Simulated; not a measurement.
# SrMn2P2 (P-3m1): notebook

One crystal, SrMn2P2, is run at these levels: revPBE+D4, BLYP+D3(BJ), BLYP+D4, PBE; tasks: relaxation of cell and atoms, single point.

Program: an electronic-structure code. These are calculated values, not measurements. Logs are shortened: lines on timing, memory, paths and dates and some standing lists are left out, and cuts for length are marked.

**The experiment to reproduce.**

“First-order transitions at the Neel temperatures of trigonal SrMn2P2 and CaMn2P2 single crystals containing corrugated-honeycomb Mn sublattices”, 2021, arxiv:2105.02394 reports, for a bulk crystal of SrMn2P2: band gap 0.124 ± 0.003 eV (from transport).

The runs below are set against these values where they give the same quantity.

### Step 1. The structure

The structure is trigonal, space group P-3m1 (No. 164). The conventional cell has a = 3.852 Å, b = 3.852 Å, c = 7.126 Å, α = 90.00°, β = 90.00°, γ = 120.00°. Sr (site symmetry -3m) has 6 P at 3.06 Å as nearest neighbours. Mn (site symmetry 3m) has 4 P at 2.27 to 2.32 Å as nearest neighbours. Around P (site symmetry 3m) lie 4 Mn at 2.27 to 2.32 Å.

The cell is a database's computed one.

### Step 2. Relaxation of cell and atoms, revPBE+D4, collinear spin, ferromagnetic start

Input file input.yaml:

```yaml
crystal:
  lattice:
    - [3.8517263772, 0.0, 0.0]
    - [-1.9258631886, 3.3356928911, 0.0]
    - [0.0, 0.0, 7.125747]
  atoms:
    - { symbol: Sr, position: [0.0, 0.0, 0.0] }
    - { symbol: Mn, position: [0.3333333333, 0.6666666667, 0.612226], spin: 4.0 }
    - { symbol: Mn, position: [0.6666666667, 0.3333333333, 0.387774], spin: 4.0 }
    - { symbol: P, position: [0.3333333333, 0.6666666667, 0.294059] }
    - { symbol: P, position: [0.6666666667, 0.3333333333, 0.705941] }
hamiltonian:
  xc: revpbe
  pseudopotentials: { kind: paw }
  dispersion: d4
magnetization:
  spin_polarized: true
kpoints:
  mp_grid: { grid: [8, 8, 4] }
scf:
  occupations: { method: fermi_dirac, width: 0.05 }
output:
  forces: true
  stress: true
  write_density: true
  write_potential: true
  elf: true
  volumetric_format: npy
relax:
  f_tol: 0.01
  max_steps: 40
  cell: { stress_tol: 0.05 }
```

Potentials or basis: built-in PAW.

Command:

```console
$ dft run input.yaml --threads 2 --pin off --max-ram 5632MiB --backend cpu --events-out ev --progress --plain --runs-dir out
```

Output:

```text
Warning: RAYON_NUM_THREADS=2 ignored (pool sized by the plan → 2); use --threads N
Engine: dft, x86_64-unknown-linux-gnu
Pseudopotentials: kind: paw
Pseudopotential: Sr, paw, valence charge 10, recommended cutoff 420 eV (normal), Sr.paw
Pseudopotential: Mn, paw, valence charge 15, recommended cutoff 420 eV (normal), Mn.paw
Pseudopotential: P, paw, valence charge 5, recommended cutoff 420 eV (normal), P.paw
Functional definition: revPBE
  parameter kappa = 1.245
  parameter beta = 0.06672455060314922
  exchange = pbe_x(kappa = kappa, mu = beta*pi^2/3)
  correlation = pbe_c(beta = beta)
Crystal: 5 atoms, lattice volume = 91.553 Å³
Basis set: ecut = 420 eV, 1811 PW (Γ), exchange–correlation on 54×54×96 points (8 copies of the dense FFT grid, shifted against one another)
Bands: 35, of which v1, the nominal top of the filled ones, is band 25 counted from 1 (24 counted from 0)
Symmetry: 12 space group operations
Space group: P-3m1 (ITA 164), of the structure as read, at distance tolerance 4.5e-5 Å
Magnetic group: BNS 164.85 (UNI 1315), of the structure as read, at distance tolerance 4.5e-5 Å
k-points: 35 of 256
Non-local potential: Sr, projectors of the file, l = 0: 3, l = 1: 2, l = 2: 2
Non-local potential: Mn, projectors of the file, l = 0: 3, l = 1: 2, l = 2: 3, l = 3: 1
Non-local potential: P, projectors of the file, l = 0: 2, l = 1: 2, l = 2: 2
PAW form: soft (Blöchl's): semilocal exchange-correlation on the pseudo side does not see the compensation charge
PAW frozen core: Sr, regenerated for the run's functional, and the local potential with it (the file was generated under x = pbe(κ = 0.804, μ = 0.2195149727645171), c = pbe(β = 0.06672455060314922))
PAW frozen core: Mn, regenerated for the run's functional, and the local potential with it (the file was generated under x = pbe(κ = 0.804, μ = 0.2195149727645171), c = pbe(β = 0.06672455060314922))
PAW frozen core: P, regenerated for the run's functional, and the local potential with it (the file was generated under x = pbe(κ = 0.804, μ = 0.2195149727645171), c = pbe(β = 0.06672455060314922))
PAW one-centre angular grid: Sr, 110 points (default); XC on 64 Gauss nodes
PAW one-centre angular grid: Mn, 590 points (default); XC on 64 Gauss nodes
PAW one-centre angular grid: P, 110 points (default); XC on 64 Gauss nodes
Initial density: superposition of atomic densities (chi_scale 0.1, normalization cell, long waves kept (reshape's long-wave potential 0.15 eV rms))
Starting moments: Σ|m| = 8 μB on 2 of 5 sites
Initial wavefunctions: pseudopotential atomic-orbital guess
Functional: x = revpbe(κ = 1.245, μ = 0.2195149727645171), c = pbe(β = 0.06672455060314922)
SCF iter   1: F=—  HF=-12874.945450 eV  |F-HF|=—  |Δ(HF+E_count)|=         —  Δρ=4.86e-2 (↑4.86e-2 ↓1.95e-2)  dr2=1.02e1  dr2_m=4.50e-1  M=6.812 μB ∫|m|=7.337 μB  β_m=0.30  ethr=3.10e-3  ⟨swp⟩=9.3  Hψ=13324  notcnv=0  defer=1
Mixer restart at iter 1: flushing history
preconditioner: auto → Kerker (q_TF=auto, 2.467 Å⁻¹)  [metal: Δε(μ)=0.014 eV  Ē_g=9.847 eV  σ=0.050 eV  W_gap=0.07  n_scr=22 (ndim 8)  ℏωp=22.0 eV  f_vac=0.000  D(μ)=5.79/eV (n_scr^D=66)]
spin=Collinear: Kerker preconditioning applied to the charge; magnetization (m = ρ↑ − ρ↓) channel mixes plain (no charge-response kernel on spin).
SCF iter   2: F=—  HF=-12873.659443 eV  |F-HF|=—  |Δ(HF+E_count)|=    1.29e0  Δρ=2.27e-2 (↑2.27e-2 ↓1.85e-2)  dr2=3.74e0  dr2_m=1.87e-1  M=6.726 μB ∫|m|=7.259 μB  β_m=0.42  ethr=3.10e-3  ⟨swp⟩=2.9  Hψ=4051  notcnv=0  defer=173
[... 2 lines left out ...]
[... 75 lines left out ...]
[... 5 lines left out ...]
SCF iter   9: F=—  HF=-12875.157809 eV  |F-HF|=—  |Δ(HF+E_count)|=  3.87e-10  Δρ=5.70e-8 (↑5.70e-8 ↓3.98e-8)  dr2=3.03e-12  dr2_m=1.17e-12  M=3.996 μB ∫|m|=4.537 μB  β_m=0.97  ethr=1.00e-12  ⟨swp⟩=2.1  Hψ=3412  notcnv=0
SCF iter  10: F=—  HF=-12875.157809 eV  |F-HF|=—  |Δ(HF+E_count)|=  9.09e-12  Δρ=1.23e-7 (↑1.23e-7 ↓1.04e-7)  dr2=7.01e-11  dr2_m=1.26e-13  M=3.996 μB ∫|m|=4.537 μB  β_m=0.98  ethr=1.00e-12  ⟨swp⟩=1.0  Hψ=2453  notcnv=0
SCF iter  11: F=-12875.157809 eV  HF=-12875.157809 eV  |F-HF|=0.00e0  |Δ(HF+E_count)|=  1.82e-11  Δρ=1.93e-8 (↑1.93e-8 ↓1.82e-8)  dr2=2.10e-12  dr2_m=1.82e-15  M=3.996 μB ∫|m|=4.537 μB  ethr=1.00e-12  ⟨swp⟩=6.0  Hψ=11464  notcnv=0
SCF 5 converged in 11 iterations: F = -12875.157809 eV  dr2 = 2.10e-12
relax step   5: F+E_penalty+E_count = -12875.15780860 eV  Δ(F+E_penalty+E_count) = +5.817e-4 eV  max|allowed force component| = 2.768e-3 eV/Å  Δτ_max = 0.0000 Å  P = -0.015 GPa  Ω = 88.154 Å³  stress off target by 2.96e-2 GPa  SCF on the basis re-selected at this cell (its energy is not comparable with the rows above)  (11 SCF iters)
[... 1 line left out ...]
SCF converged after 11 iterations
Magnetization: 3.9960 μB (26.9980 up, 23.0020 down)
Absolute magnetization: 4.5379 μB (∫|ρ↑−ρ↓|, with the PAW one-centre terms)
Spin contamination: 0.1424 ħ² per cell (⟨S²⟩ above its minimum at these occupations)
Per-site moments (μB) at R_I (Å): [(0.0037993273075819815, 1.2441716637115514), (1.9081107784080953, 0.9304532625419162), (1.9081107784080948, 0.930453262541916), (-0.08264253030598023, 0.9304532625419162), (-0.08264253030598077, 0.930453262541916)]
Free energy (F): -12875.157809 eV
Harris-Foulkes:  -12875.157809 eV  (|F-HF|=0.00e0)
Internal energy: -12875.129476 eV  (E = F + TS)
E sigma→0 (E₀):  -12875.143642 eV
Entropy (-TS):   -0.028333 eV (-5.667 meV/atom)
Fermi energy:    11.559045 eV
--- Per-component energies (eV) ---
  E_band       = -583.826548
  E_kinetic    = 1008.237011
  E_local      = -6366.164267  (includes V_loc(G=0)·N_el)
  E_nonlocal   = 749.057562
  E_hartree    = 2629.317249
  E_xc         = -529.355032
  E_vxc        = -581.336408  (∫ρ·V_xc dr)
  E_paw        = -6449.373545  (= ΣΔE_a)
  E_vpaw       = -652.255066  (= ΣTr[D̂ρ^β])
  E_aug_tail   = -0.000014  (compensation charges beyond the density's cutoff)
  E_ewald      = -3913.976685
  E_disp       = -2.705842  (pairwise vdW)
  E_core_change = -0.165912  (= ΣΔE_core)
  E_smearing   = -0.028333  (= −TS)
  E_closure    = -0.000000  (closes the sum)
  Σ components = -12875.157809   (vs F -12875.157809, Δ=0.00e0)
--- Forces (eV/Å), atoms counted from 1 ---
  atom   1  Sr     0.00000000     0.00000000     0.00000000
  atom   2  Mn    -0.00000000    -0.00000000    -0.00276782
  atom   3  Mn    -0.00000000     0.00000000     0.00276782
  atom   4  P      0.00000000     0.00000000     0.00179059
  atom   5  P      0.00000000     0.00000000    -0.00179059
  max |Σ_I F_I| component: 6.94e-18 eV/Å
--- Stress (GPa, compression-positive) ---
       -0.007342       0.000000       0.000000
        0.000000      -0.007342       0.000000
        0.000000       0.000000      -0.029646
  P = ⅓ Tr σ = -0.0148 GPa (-0.148 kbar)
--- Band table (eV; the first three rows and the last of 70) ---
[... 4 lines left out ...]
--- Relaxed structure (4 steps of the walk, 4 accepted, 1 SCFs on fresh bases) ---
  F+E_penalty+E_count = -12875.15780860 eV   max|allowed force component| = 2.768e-3 eV/Å   (the final SCF, on the basis selected at the relaxed cell)
  cell:  # Å, volume = 88.1537 Å³
    - [3.788232118305269, 0.0, 0.0]
    - [-1.8941160591526345, 3.2807052498845, 3.896085815487093e-33]
    - [0.0, 8.322865059190232e-33, 7.093113078387919]
  atoms:
    - { symbol: Sr, position: [-1.3489889827524337e-34, -6.062387958458764e-35, 0.0] }
    - { symbol: Mn, position: [0.3333333333333333, 0.6666666666666666, 0.6108175451221952] }
    - { symbol: Mn, position: [0.6666666666666666, 0.3333333333333333, 0.38918245487780484] }
    - { symbol: P, position: [0.3333333333333333, 0.6666666666666666, 0.292812707485864] }
    - { symbol: P, position: [0.6666666666666666, 0.3333333333333333, 0.7071872925141359] }
```

It took 51 s on 2 threads of Intel Xeon Platinum 8375C at 2.90GHz (Ice Lake), shared host; peak memory 0.55 GiB.

Results:

```yaml
Free_energy: -12875.1578 eV
Relaxed_volume: 17.63 Å³/atom
Relaxed_cell: a = 3.788 Å, b = 3.788 Å, c = 7.093 Å, α = 90.00°, β = 90.00°, γ = 120.00°
Space_group_after_relaxing_to_0.05_Å: P-3m1 (No. 164)
Energy_gained_by_relaxing: 6.8 meV/atom
Ionic_steps: 5
Pressure_after_relaxing: 0.0 GPa
Band_gap_on_the_k_mesh: none (metal or under the smearing width)
Net_moment: 4.00 μB per cell
Absolute_moment: 4.54 μB per cell
Site_moments: Sr +0.00; Mn +1.91; P -0.08 μB
```

Forces on the atoms (eV/Å):
```
Sr   0.000  0.000  0.000
Mn   0.000  0.000 -0.003
Mn   0.000  0.000  0.003
P    0.000  0.000  0.002
P    0.000  0.000 -0.002
```

Step by step:
| step | energy change (eV) | largest force (eV/Å) | volume (Å³) |
| --- | --- | --- | --- |
| 1 | 0.0000 | 0.0581 | 91.55 |
| 2 | -0.0250 | 0.1927 | 88.66 |
| 3 | -0.0344 | 0.0182 | 88.10 |
| 4 | -0.0344 | 0.0027 | 88.15 |
| 5 | -0.0338 | 0.0028 | 88.15 |

Final structure:
```yaml
crystal:
  lattice:
    - [3.78823, 0.00000, 0.00000]
    - [-1.89412, 3.28071, 0.00000]
    - [0.00000, 0.00000, 7.09311]
  atoms:
    - { symbol: Sr, position: [0.00000, 0.00000, 0.00000] }
    - { symbol: Mn, position: [0.33333, 0.66667, 0.61082] }
    - { symbol: Mn, position: [0.66667, 0.33333, 0.38918] }
    - { symbol: P, position: [0.33333, 0.66667, 0.29281] }
    - { symbol: P, position: [0.66667, 0.33333, 0.70719] }
```

Caveat: the plane-wave basis is chosen anew once the cell has moved, so the energies of steps on either side of that aren't comparable; only a ferromagnetic start was run, and an antiferromagnetic order may lie lower in energy; pairwise dispersion overbinds metals, which lowers pressure and volume; the PAW data sets come from PBE, with cores solved anew for the run's functional, which leaves a small shift of forces and pressure.

### Step 3. Relaxation of cell and atoms, BLYP+D3(BJ), collinear spin, ferromagnetic start

Changes to input.yaml since step 2:

```diff
@@ -12,5 +12,5 @@
 hamiltonian:
-  xc: revpbe
+  xc: blyp
   pseudopotentials: { kind: paw }
-  dispersion: d4
+  dispersion: d3bj
 magnetization:
@@ -24,6 +24,2 @@
   stress: true
-  write_density: true
-  write_potential: true
-  elf: true
-  volumetric_format: npy
 relax:
```

Potentials or basis: built-in PAW.

Command:

```console
$ dft run input.yaml --threads 2 --pin off --max-ram 5632MiB --backend cpu --events-out ev --progress --plain --runs-dir out
```

It took 43 s on 2 threads of Intel Xeon Platinum 8375C at 2.90GHz (Ice Lake), shared host; peak memory 0.56 GiB.

Results (log left out):

```yaml
Free_energy: -12895.5931 eV
Relaxed_volume: 17.51 Å³/atom
Relaxed_cell: a = 3.790 Å, b = 3.790 Å, c = 7.040 Å, α = 90.00°, β = 90.00°, γ = 120.00°
Space_group_after_relaxing_to_0.05_Å: P-3m1 (No. 164)
Energy_gained_by_relaxing: 9.1 meV/atom
Ionic_steps: 5
Pressure_after_relaxing: 0.0 GPa
Largest_force_after_relaxing: 0.003 eV/Å
Net_moment: 3.75 μB per cell
Absolute_moment: 4.23 μB per cell
Site_moments: Sr +0.00; Mn +1.79; P -0.07 μB
```

Forces in eV/Å, atoms in the order of the input:
```
Sr   0.000  0.000  0.000
Mn   0.000  0.000  0.002
Mn   0.000  0.000 -0.002
P    0.000  0.000  0.003
P    0.000  0.000 -0.003
```

Step by step:
| step | energy change (eV) | largest force (eV/Å) | volume (Å³) |
| --- | --- | --- | --- |
| 1 | 0.0000 | 0.0872 | 91.55 |
| 2 | -0.0301 | 0.2861 | 87.47 |
| 3 | -0.0457 | 0.0336 | 87.76 |
| 4 | -0.0460 | 0.0033 | 87.57 |
| 5 | -0.0455 | 0.0035 | 87.57 |

Final structure:
```cif
data_structure
_symmetry_space_group_name_H-M 'P 1'
_symmetry_Int_Tables_number 1
_cell_length_a 3.7900
_cell_length_b 3.7900
_cell_length_c 7.0397
_cell_angle_alpha 90.000
_cell_angle_beta 90.000
_cell_angle_gamma 120.000
_cell_volume 87.57
loop_
_atom_site_label
_atom_site_type_symbol
_atom_site_fract_x
_atom_site_fract_y
_atom_site_fract_z
_atom_site_occupancy
Sr1 Sr 0.00000 0.00000 0.00000 1
Mn1 Mn 0.33333 0.66667 0.61180 1
Mn2 Mn 0.66667 0.33333 0.38820 1
P1 P 0.33333 0.66667 0.29145 1
P2 P 0.66667 0.33333 0.70855 1
```

Caveat: the plane-wave basis is chosen anew once the cell has moved, so the energies of steps on either side of that aren't comparable; only a ferromagnetic start was run, and an antiferromagnetic order may lie lower in energy; the PAW data sets come from PBE, with cores solved anew for the run's functional, which leaves a small shift of forces and pressure.

### Step 4. Relaxation of cell and atoms, BLYP+D4, collinear spin, ferromagnetic start

Changes to input.yaml since step 3:

```diff
@@ -14,3 +14,3 @@
   pseudopotentials: { kind: paw }
-  dispersion: d3bj
+  dispersion: d4
 magnetization:
```

Command:

```console
$ dft run input.yaml --threads 2 --pin off --max-ram 5632MiB --backend cpu --events-out ev --progress --plain --runs-dir out
```

Wall time 37 s (2 threads of Intel Xeon Platinum 8375C at 2.90GHz (Ice Lake), shared host); peak memory 0.56 GiB.

Results (log left out):

| Quantity | Value |
| --- | --- |
| Free energy | -12894.4783 eV |
| Relaxed volume | 18.01 Å³/atom |
| Relaxed cell | a = 3.824 Å, b = 3.824 Å, c = 7.109 Å, α = 90.00°, β = 90.00°, γ = 120.00° |
| Space group after relaxing (to 0.05 Å) | P-3m1 (No. 164) |
| Energy gained by relaxing | 1.5 meV/atom |
| Ionic steps | 5 |
| Pressure after relaxing | 0.0 GPa |
| Net moment | 3.97 μB per cell |
| Absolute moment | 4.46 μB per cell |
| Site moments | Sr +0.00; Mn +1.89; P -0.08 μB |

Forces on the atoms (eV/Å):
```
Sr   0.000  0.000  0.000
Mn   0.000  0.000  0.000
Mn   0.000  0.000  0.000
P    0.000  0.000  0.003
P    0.000  0.000 -0.003
```

The path:
| step | energy change (eV) | largest force (eV/Å) | volume (Å³) |
| --- | --- | --- | --- |
| 1 | 0.0000 | 0.0903 | 91.55 |
| 2 | -0.0057 | 0.0677 | 89.99 |
| 3 | -0.0076 | 0.0113 | 90.10 |
| 4 | -0.0077 | 0.0026 | 90.04 |
| 5 | -0.0075 | 0.0027 | 90.04 |

Final structure:
```cif
data_structure
_symmetry_space_group_name_H-M 'P 1'
_symmetry_Int_Tables_number 1
_cell_length_a 3.8241
_cell_length_b 3.8241
_cell_length_c 7.1094
_cell_angle_alpha 90.000
_cell_angle_beta 90.000
_cell_angle_gamma 120.000
_cell_volume 90.04
loop_
_atom_site_label
_atom_site_type_symbol
_atom_site_fract_x
_atom_site_fract_y
_atom_site_fract_z
_atom_site_occupancy
Sr1 Sr 0.00000 0.00000 0.00000 1
Mn1 Mn 0.33333 0.66667 0.61145 1
Mn2 Mn 0.66667 0.33333 0.38855 1
P1 P 0.33333 0.66667 0.29239 1
P2 P 0.66667 0.33333 0.70761 1
```

Caveat: the plane-wave basis is chosen anew once the cell has moved, so the energies of steps on either side of that aren't comparable; only a ferromagnetic start was run, and an antiferromagnetic order may lie lower in energy; the PAW data sets come from PBE, with cores solved anew for the run's functional, which leaves a small shift of forces and pressure.

### Step 5. Single point, PBE, collinear spin, ferromagnetic start

Changes to input.yaml since step 4:

```diff
@@ -12,5 +12,4 @@
 hamiltonian:
-  xc: blyp
+  xc: pbe
   pseudopotentials: { kind: paw }
-  dispersion: d4
 magnetization:
@@ -20,3 +19,3 @@
 scf:
-  occupations: { method: fermi_dirac, width: 0.05 }
+  occupations: { method: gaussian, width: 0.015 }
 output:
@@ -24,5 +23,6 @@
   stress: true
-relax:
-  f_tol: 0.01
-  max_steps: 40
-  cell: { stress_tol: 0.05 }
+  eigenvalues: true
+  write_density: true
+  write_potential: true
+  elf: true
+  volumetric_format: npy
```

Command:

```console
$ dft run input.yaml --threads 2 --pin off --max-ram 5632MiB --backend cpu --events-out ev --progress --plain --runs-dir out
```

It took 10 s on 2 threads of Intel Xeon Platinum 8375C at 2.90GHz (Ice Lake), shared host; peak memory 0.54 GiB.

The run converged. Its results:

```yaml
Free_energy: -12856.4601 eV
Pressure: -0.4 GPa
Largest_force: 0.077 eV/Å
Band_gap_on_the_k_mesh: none (metal or under the smearing width)
Net_moment: 4.18 μB per cell
Absolute_moment: 4.74 μB per cell
Site_moments: Sr +0.00; Mn +1.99; P -0.09 μB
```

Forces on the atoms (eV/Å):
```
Sr   0.000  0.000  0.000
Mn   0.000  0.000 -0.077
Mn   0.000  0.000  0.077
P    0.000  0.000 -0.004
P    0.000  0.000  0.004
```

Stress tensor (GPa, compression positive):
```
-0.43  0.00  0.00
 0.00 -0.43  0.00
 0.00  0.00 -0.34
```

Levels at points of the mesh, in eV from the Fermi level:
Spin up:
| k point | band 25 | band 26 | band 27 | band 28 | band 29 | band 30 |
| --- | --- | --- | --- | --- | --- | --- |
| (0.00, 0.00, 0.00) | -0.83 | 1.36 | 1.36 | 1.41 | 2.21 | 2.59 |
| (0.00, 0.00, -0.50) | -0.90 | 0.18 | 1.59 | 1.59 | 1.92 | 1.92 |
| (0.00, -0.50, 0.00) | -1.00 | -0.89 | -0.82 | -0.73 | 0.03 | 1.43 |
| (0.00, -0.50, -0.50) | -1.00 | -0.98 | -0.93 | -0.54 | 0.84 | 1.84 |
Spin down:
```csv
k point,band 19,band 20,band 21,band 22,band 23,band 24,band 25,band 26,band 27,band 28
"(0.00, 0.00, 0.00)",-2.88,-2.88,-0.59,-0.59,0.52,0.89,0.89,1.71,2.55,2.55
"(0.00, 0.00, -0.50)",-2.77,-2.77,-0.45,-0.45,0.73,0.73,0.73,0.92,2.24,2.24
"(0.00, -0.50, 0.00)",-2.67,-2.39,-1.11,-0.81,-0.29,0.33,0.38,0.78,1.00,1.03
"(0.00, -0.50, -0.50)",-2.61,-2.60,-0.91,-0.67,-0.41,-0.08,0.68,0.77,1.04,1.14
```

Caveat: only a ferromagnetic start was run, and an antiferromagnetic order may lie lower in energy.

### Step 6. Summary

| task | level | cell | smearing | gap on the mesh (eV) | pressure (GPa) | moment (μB) | relaxed volume (Å³/atom) |
| --- | --- | --- | --- | --- | --- | --- | --- |
| relaxation of cell and atoms | revPBE+D4 | relaxed | fermi-dirac 0.05 eV | none | 0.0 | 4.00 | 17.63 |
| relaxation of cell and atoms | BLYP+D3(BJ) | relaxed | fermi-dirac 0.05 eV | - | 0.0 | 3.75 | 17.51 |
| relaxation of cell and atoms | BLYP+D4 | relaxed | fermi-dirac 0.05 eV | - | 0.0 | 3.97 | 18.01 |
| single point | PBE | as given | gaussian 0.015 eV | none | -0.4 | 4.18 | - |

Alike in all rows: potentials or basis built-in PAW; spin collinear, ferromagnetic start; k mesh 8 × 8 × 4; cutoff (eV) 420.

Caveats: only a ferromagnetic start was run, and an antiferromagnetic order may lie lower in energy; the plane-wave basis is chosen anew once the cell has moved, so the energies of steps on either side of that aren't comparable (some runs); the PAW data sets come from PBE, with cores solved anew for the run's functional, which leaves a small shift of forces and pressure (some runs); pairwise dispersion overbinds metals, which lowers pressure and volume (some runs).

Total energies depend on the potentials used, so only differences within one code and one set of settings carry meaning.

### Step 7. How close it comes

Step 5. Measured gap of SrMn2P2: 0.124 eV (from transport; “First-order transitions at the Neel temperatures of trigonal SrMn2P2 and CaMn2P2 single crystals containing corrugated-honeycomb Mn sublattices”, 2021, arxiv:2105.02394). This calculation gives 0.00 eV (-0.12 eV). Spin-orbit coupling on Sr is left out. The value is that of PBE on a finite k mesh, which can miss the band edges, without temperature or zero-point motion. Semilocal functionals fall short of measured gaps as a rule. The run's magnetic order (collinear spin, ferromagnetic start) needn't be the measured crystal's. The cell is a database's relaxed one, not the measured one, which moves gaps too.
